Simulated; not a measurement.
## GdSF: convergence with smearing width

Input of the first run (smearing width 0.3 eV); the others differ in this setting and in those tied to it:

Contents of input.yaml:

```yaml
crystal:
  lattice:
    - [3.8297, 0.0, 0.0]
    - [0.0, 3.8297, 0.0]
    - [0.0, 0.0, 6.8529]
  atoms:
    - { symbol: Gd, position: [-0.008903, 0.493372, 0.777366], spin: 7.0 }
    - { symbol: Gd, position: [0.497934, -0.000683, 0.220031], spin: 7.0 }
    - { symbol: S, position: [-0.000702, 0.501021, 0.355506] }
    - { symbol: S, position: [0.501718, 0.004019, 0.64321] }
    - { symbol: F, position: [0.493266, 0.495181, -0.007489] }
    - { symbol: F, position: [0.008948, -0.011834, 0.00218] }
hamiltonian:
  xc: pbesol
  pseudopotentials: { kind: paw }
magnetization:
  spin_polarized: true
kpoints:
  mp_grid: { grid: [5, 5, 3] }
scf:
  occupations: { method: methfessel_paxton, width: 0.3 }
output:
  forces: true
  stress: true
  eigenvalues: true
```

Potentials or basis: built-in PAW.

Command:

```sh
$ dft run input.yaml --threads 2 --pin off --max-ram 5632MiB --backend cpu --events-out ev --progress --plain --runs-dir out
```

The cell isn't the ideal one: atoms moved at random, drawn with an rms of 0.05 Å.

Hardware: 2 threads of Arm Neoverse V1 (shared host).

| smearing width | energy less the tightest run, at zero smearing (meV/atom) | SCF cycles | CPU time (s) | peak memory (GiB) |
| --- | --- | --- | --- | --- |
| 0.3 eV | -0.07 | 26 | 120 | 0.62 |
| 0.2 eV | 0.00 | 23 | 120 | 0.62 |
| 0.15 eV | 0.00 | 22 | 110 | 0.62 |
| 0.1 eV | 0.00 | 24 | 130 | 0.62 |
| 0.05 eV | 0.00 | 24 | 130 | 0.62 |
| 0.025 eV | 0.00 | 24 | 130 | 0.62 |
| 0.01 eV | 0.00 | 24 | 130 | 0.62 |
| 0.005 eV | 0.00 | 24 | 130 | 0.62 |

Against the tightest run, the energy stays within 1 meV/atom from 0.3 eV on. The tightest run that finished is the yardstick and may itself not be fully converged.

Caveat, for the tightest run too: odd divisions of the mesh miss points on the zone boundary, where band edges often lie, so the gap on the mesh can be too wide; spin-orbit coupling is left out, which moves the levels of the heavy elements; without U or exact exchange the f levels are misplaced, which can shift volumes. The state reached can hang on the start; a lower one may exist.
